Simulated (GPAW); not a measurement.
# PbF2 (Fluorocronite) (Fm-3m) in GPAW: a series of runs

The runs below take PbF2 (Fluorocronite) through single point, relaxation of cell and atoms, with PBE, PBEsol, PBEsol+D3, PBEsol+D3(BJ).

Everything below comes from runs of GPAW 26.7.0. Logs are shortened: lines on timing, memory, paths and dates and some standing lists are left out, and cuts for length are marked. The log counts tension as positive stress, the text compression.

### 1 Starting point

Symmetry: Fm-3m, No. 225, cubic system. Conventional cell: a = 5.927 Å, b = 5.927 Å, c = 5.927 Å, α = 90.00°, β = 90.00°, γ = 90.00°. Pb (site symmetry m-3m) has 8 F at 2.57 Å as nearest neighbours. Around F (site symmetry -43m) lie 4 Pb at 2.57 Å.

### 2 Single point, PBE

run.py reads:

```python
from ase import Atoms
from ase.dft.bandgap import bandgap
from ase.io import write
from ase.units import GPa
from gpaw import GPAW, PW

atoms = Atoms(['Pb', 'F', 'F'],
              cell=[[0.0, 2.96366, 2.96366],
                    [2.96366, 0.0, 2.96366],
                    [2.96366, 2.96366, 0.0]],
              scaled_positions=[[0.0, 0.0, 0.0],
                                [0.75, 0.75, 0.75],
                                [0.25, 0.25, 0.25]],
              pbc=True)

calc = GPAW(mode=PW(600),
            xc='PBE',
            kpts={'size': (6, 6, 6), 'gamma': True},
            occupations={'name': 'fermi-dirac', 'width': 0.05},
            nbands=25,
            maxiter=120,
            txt='gpaw.txt')
atoms.calc = calc
energy = atoms.get_potential_energy()
forces = atoms.get_forces()
stress = atoms.get_stress()
calc.write('gs.gpw')
write('result.traj', atoms)
print(f'Energy: {energy:.6f} eV')
print('Forces (eV/A):')
print(forces.round(4))
print('Stress (GPa):', (stress / GPa).round(3))
print('Fermi level:', round(calc.get_fermi_level(), 4), 'eV')
print(f'Gap: {bandgap(calc)[0]:.4f} eV, direct: {bandgap(calc, direct=True)[0]:.4f} eV')
```

Potentials or basis: GPAW PAW data sets (gpaw-data 1.2.1), pw.

Started as:

```bash
> OMP_NUM_THREADS=1 python run.py
```

gpaw.txt:

```text
__  _  _
 | _ |_)|_||  |
 |__||  | ||/\| - 26.7.0

Input parameters:
  mode=PW(ecut=600.0),
  kpts=MonkhorstPack(size=(6, 6, 6), gamma=True),
  maxiter=120,
  nbands=25,
  occupations=Occupations(name='fermi-dirac', width=0.05),
  xc=XC(name='PBE')

Diagonalizing LCAO Hamiltonian
Converting LCAO to pw mode

                     F

            F

       Pb

Atoms  # Å, Bohr magnetons
|   | symbol |        x |        y |        z |    initial magnetic moments |
|---|--------|----------|----------|----------|-----------------------------|
| 0 |     Pb | 0.000000 | 0.000000 | 0.000000 | ( 0.0000,  0.0000,  0.0000) |
| 1 |      F | 4.445490 | 4.445490 | 4.445490 | ( 0.0000,  0.0000,  0.0000) |
| 2 |      F | 1.481830 | 1.481830 | 1.481830 | ( 0.0000,  0.0000,  0.0000) |

Unit cell  # Å
| periodic |        x |        y |        z |  lengths |    angles |
|----------|----------|----------|----------|----------|-----------|
|      yes | 0.000000 | 2.963660 | 2.963660 | 4.191248 | 60.000000 |
|      yes | 2.963660 | 0.000000 | 2.963660 | 4.191248 | 60.000000 |
|      yes | 2.963660 | 2.963660 | 0.000000 | 4.191248 | 60.000000 |

Number of symmetries: 48
Symmetry operations  # r_c * U_cc + t_c -> r_c
|    | kind |            matrix            |
|----|------|------------------------------|
|  0 |  σ   |  1, 0, 0,  1, 0,-1,  1,-1, 0 |
|  1 |  C2  |  1, 0, 0,  1,-1, 0,  1, 0,-1 |
|  2 |  E   |  1, 0, 0,  0, 1, 0,  0, 0, 1 |
|  3 |  σ   |  1, 0, 0,  0, 0, 1,  0, 1, 0 |
|  4 |  C4  |  1, 0,-1,  1, 0, 0,  1,-1, 0 |
|  5 |  S6  |  1, 0,-1,  1,-1, 0,  1, 0, 0 |
|  6 |  σ   |  1, 0,-1,  0, 1,-1,  0, 0,-1 |
|  7 |  C3  |  1, 0,-1,  0, 0,-1,  0, 1,-1 |
|  8 |  S6  |  1,-1, 0,  1, 0, 0,  1, 0,-1 |
|  9 |  C4  |  1,-1, 0,  1, 0,-1,  1, 0, 0 |
| 10 |  C3  |  1,-1, 0,  0,-1, 1,  0,-1, 0 |
| 11 |  σ   |  1,-1, 0,  0,-1, 0,  0,-1, 1 |
| 12 |  σ   |  0, 1, 0,  1, 0, 0,  0, 0, 1 |
| 13 |  C4  |  0, 1, 0,  0, 1,-1, -1, 1, 0 |
| 14 |  C3  |  0, 1, 0,  0, 0, 1,  1, 0, 0 |
| 15 |  S6  |  0, 1, 0, -1, 1, 0,  0, 1,-1 |
| 16 |  C2  |  0, 1,-1,  1, 0,-1,  0, 0,-1 |
| 17 |  σ   |  0, 1,-1,  0, 1, 0, -1, 1, 0 |
| 18 |  S4  |  0, 1,-1,  0, 0,-1,  1, 0,-1 |
| 19 |  C4  |  0, 1,-1, -1, 1, 0,  0, 1, 0 |
| 20 |  C3  |  0, 0, 1,  1, 0, 0,  0, 1, 0 |
| 21 |  σ   |  0, 0, 1,  0, 1, 0,  1, 0, 0 |
| 22 |  S6  |  0, 0, 1,  0,-1, 1, -1, 0, 1 |
| 23 |  C4  |  0, 0, 1, -1, 0, 1,  0,-1, 1 |
| 24 |  S4  |  0, 0,-1,  1, 0,-1,  0, 1,-1 |
| 25 |  C3  |  0, 0,-1,  0, 1,-1,  1, 0,-1 |
| 26 |  C2  |  0, 0,-1,  0,-1, 0, -1, 0, 0 |
| 27 |  S6  |  0, 0,-1, -1, 0, 0,  0,-1, 0 |
| 28 |  S4  |  0,-1, 1,  1,-1, 0,  0,-1, 0 |
| 29 |  C4  |  0,-1, 1,  0, 0, 1, -1, 0, 1 |
| 30 |  C2  |  0,-1, 1,  0,-1, 0,  1,-1, 0 |
| 31 |  σ   |  0,-1, 1, -1, 0, 1,  0, 0, 1 |
| 32 |  C3  |  0,-1, 0,  1,-1, 0,  0,-1, 1 |
| 33 |  S6  |  0,-1, 0,  0, 0,-1, -1, 0, 0 |
| 34 |  S4  |  0,-1, 0,  0,-1, 1,  1,-1, 0 |
| 35 |  C2  |  0,-1, 0, -1, 0, 0,  0, 0,-1 |
| 36 |  C2  | -1, 1, 0,  0, 1, 0,  0, 1,-1 |
| 37 |  S6  | -1, 1, 0,  0, 1,-1,  0, 1, 0 |
| 38 |  S4  | -1, 1, 0, -1, 0, 1, -1, 0, 0 |
| 39 |  C3  | -1, 1, 0, -1, 0, 0, -1, 0, 1 |
| 40 |  S6  | -1, 0, 1,  0, 0, 1,  0,-1, 1 |
| 41 |  C2  | -1, 0, 1,  0,-1, 1,  0, 0, 1 |
| 42 |  C3  | -1, 0, 1, -1, 1, 0, -1, 0, 0 |
| 43 |  S4  | -1, 0, 1, -1, 0, 0, -1, 1, 0 |
| 44 |  C2  | -1, 0, 0,  0, 0,-1,  0,-1, 0 |
| 45 |  i   | -1, 0, 0,  0,-1, 0,  0, 0,-1 |
| 46 |  σ   | -1, 0, 0, -1, 1, 0, -1, 0, 1 |
| 47 |  C2  | -1, 0, 0, -1, 0, 1, -1, 1, 0 |

BZ-sampling:
  Number of BZ points: 216
  Number of IBZ points: 16

  Monkhorst-Pack size: [6, 6, 6]
  Monkhorst-Pack shift: [0.08333333333333333, 0.08333333333333333, 0.08333333333333333]

K-points  # in reciprocal-cell coordinates
|     |                                coordinates |     weight |
|-----|--------------------------------------------|------------|
|   0 | (  0.00000000,   0.00000000,   0.00000000) | 0.00462963 |
|   1 | (  0.16666667,   0.16666667,   0.00000000) | 0.02777778 |
|   2 | (  0.16666667,   0.16666667,   0.16666667) | 0.03703704 |
|   3 | (  0.33333333,   0.16666667,   0.16666667) | 0.05555556 |
|   4 | (  0.33333333,   0.33333333,  -0.33333333) | 0.05555556 |
|   5 | (  0.33333333,   0.33333333,   0.00000000) | 0.02777778 |
|   6 | (  0.33333333,   0.33333333,   0.16666667) | 0.11111111 |
|   7 | (  0.33333333,   0.33333333,   0.33333333) | 0.03703704 |
|   8 | (  0.50000000,   0.33333333,  -0.33333333) | 0.11111111 |
|   9 | (  0.50000000,   0.33333333,  -0.16666667) | 0.05555556 |
| ... |                                            |            |
|  15 | (  0.50000000,   0.50000000,   0.50000000) | 0.01851852 |

Plane wave coefficients: 1807
Cutoff: 600.0 eV

Spin-components: 1 (collinear spins)
Bands:           25
Projectors:      16
Spin-degeneracy: 2
Datatype:        complex128

Parallelization:
  kpt:    1
  domain: 1
  band:   1

Density:
  Valence electrons: 28.0
  Components: 1
  Grid points: [24 24 24]
  Charge: 0.0  # |e|

Potential:
  Grid points: [24 24 24]

species:
  Pb:
    name:    Lead
    Z:       82.0
    valence: 14
    core:    68
    charge:  0.0  # [|e|]
    compensation charges:
      type: gauss
      rc: 0.38  # [Å]
      lmax: 2
    cutoffs:
      filter: 2.36  # [Å]
      core: 2.43  # [Å]
    projectors
    | kind |    occ | energy [eV] | rcut [Å] |
    |------|--------|-------------|----------|
    |   6s |  2.000 |     -11.969 |    1.259 |
    |   6p |  2.000 |      -3.506 |    1.275 |
    |   5d | 10.000 |     -21.211 |    1.217 |
    |    s |        |      15.243 |    1.259 |
    |    p |        |      23.705 |    1.275 |
    |    d |        |       6.001 |    1.217 |

    Using partial waves for Pb as LCAO basis

  F:
    name:    Fluorine
    Z:       9.0
    valence: 7
    core:    2
    charge:  0.0  # [|e|]
    compensation charges:
      type: gauss
      rc: 0.20  # [Å]
      lmax: 2
    cutoffs:
      filter: 1.14  # [Å]
      core: 0.74  # [Å]
    projectors
    | kind |    occ | energy [eV] | rcut [Å] |
    |------|--------|-------------|----------|
    |   2s |  2.000 |     -29.898 |    0.635 |
    |   2p |  5.000 |     -11.110 |    0.635 |
    |    s |        |      -2.687 |    0.635 |
    |    p |        |      16.102 |    0.635 |
    |    d |        |       0.000 |    0.635 |

    Using partial waves for F as LCAO basis

Reference energy: -572702.624935  # eV

eigensolver:
  PPCG
  Converge bands: occupied
  niter=2

density mixing:
  MSR1-Mixer
  Pratt-step length: 0.05
  Maximum mixing coefficient: 0.75
  Old densities: 10
  SVD Regularization: 0.005
  Good broyden scale: 1.0
  Trust region scale: 1.0
  Backstep threshold: 4.0
  History deletion threshold: 6.0
  Fourier metric: weight=20.0, sigma=0.015

occupation numbers:
  Fermi-Dirac:
    width: 0.0500  # eV

poisson solver:
  ecut: 4800.0  # eV

xc functional:
  name: PBE with 2 nearest neighbor stencil

convergence criteria:
- Maximum [total energy] change in last 3 cyles: 0.0005 eV / valence electron
- Maximum integral of absolute [dens]ity change: 0.0001 electrons / valence electron
- Maximum integral of absolute [eigenst]ate change: 4e-08 eV^2 / valence electron
maximum number of iterations: 120

SCF iterations
|iter     | |      energy | eigst |  dens |
|---------|-|-------------|-------|-------|
|iter:   1| |  -16.045686 | -0.26 |       |
|iter:   2| |  -15.590412 | -1.99 | -1.08 |
|iter:   3| |  -14.383196 | -0.77 | -1.13 |
|iter:   4| |  -14.376613 | -3.22 | -1.57 |
|iter:   5| |  -14.378877c| -3.56 | -1.83 |
|iter:   6| |  -14.379000c| -5.13 | -2.84 |
|iter:   7| |  -14.379054c| -5.82 | -3.17 |
|iter:   8| |  -14.379055c| -7.59c| -4.44c|

Converged in 8 steps
Energy contributions relative to reference atoms: (reference = -572702.624935)

Energy contributions:
  Kinetic:          30.250936
  Coulomb:         -30.429494
  Zero:              0.311584
  External:          0.000000
  Xc:              -14.512081
  Entropy:          -0.000000
  Spinorbit:         0.000000
  ----------------------------
  Free energy:     -14.379055
  Extrapolated:    -14.379055

dipole moment: (-25.054191, -25.054191, -25.054191)  # |e|*Ang

Fermi level: 4.177
Eigenvalues  # (at kpt = [0.000, 0.000, 0.000])
| band index |      eig [eV] | occ [0-2] |
|------------|---------------|-----------|
|          0 |       -18.597 |     2.000 |
|        ... |               |           |
|          6 |       -11.843 |     2.000 |
|          7 |        -2.047 |     2.000 |
|          8 |         0.041 |     2.000 |
|          9 |         0.041 |     2.000 |
|         10 |         0.041 |     2.000 |
|         11 |         0.535 |     2.000 |
|         12 |         0.535 |     2.000 |
|         13 |         0.535 |     2.000 |
|         14 |         9.267 |     0.000 |
|         15 |         9.267 |     0.000 |
|         16 |         9.267 |     0.000 |
|         17 |        13.209 |     0.000 |
|         18 |        17.660 |     0.000 |
|         19 |        17.660 |     0.000 |
|         20 |        20.030 |     0.000 |
|         21 |        20.031 |     0.000 |
|        ... |               |           |
|         24 |        20.157 |     0.000 |

Gap: 4.371 eV
Transition (v -> c):
  (s=0, k=8, n=13, [0.50, 0.33, -0.33]) -> (s=0, k=12, n=14, [0.50, 0.50, 0.00])
Direct/indirect transitions are different
Direct gap: 4.491 eV
Transition at: (s=0, k=12, n=13, [0.50, 0.50, 0.00])

Forces  # eV/Ang
|       x |        y |        z |
|---------|----------|----------|
| 0.00000 | -0.00000 | -0.00000 |  # Pb   0
| 0.00000 |  0.00000 |  0.00000 |  # F    1
| 0.00000 | -0.00000 | -0.00000 |  # F    2

Stress tensor  # eV/Ang^3
|         x |         y |         z |
|-----------|-----------|-----------|
| -0.014677 |  0.000000 |  0.000000 |
|  0.000000 | -0.014677 | -0.000000 |
|  0.000000 | -0.000000 | -0.014677 |

# Writing to gs.gpw (mode='')
```

Wall time 14 s (1 thread of Arm Neoverse V1, shared host); peak memory 0.15 GiB.

What came out:

```yaml
Free_energy: -14.3791 eV
Pressure: 2.4 GPa
Band_gap_on_the_k_mesh: 4.37 eV, indirect (least direct gap 4.49 eV)
```

Caveat: the cutoff is short for stress and forces, so pressures can be off by a GPa or more; spin-orbit coupling is left out, which as a rule narrows the gap of such compounds by several tenths of an eV. A k mesh can miss the band edges.

[end of part 1 of 2]
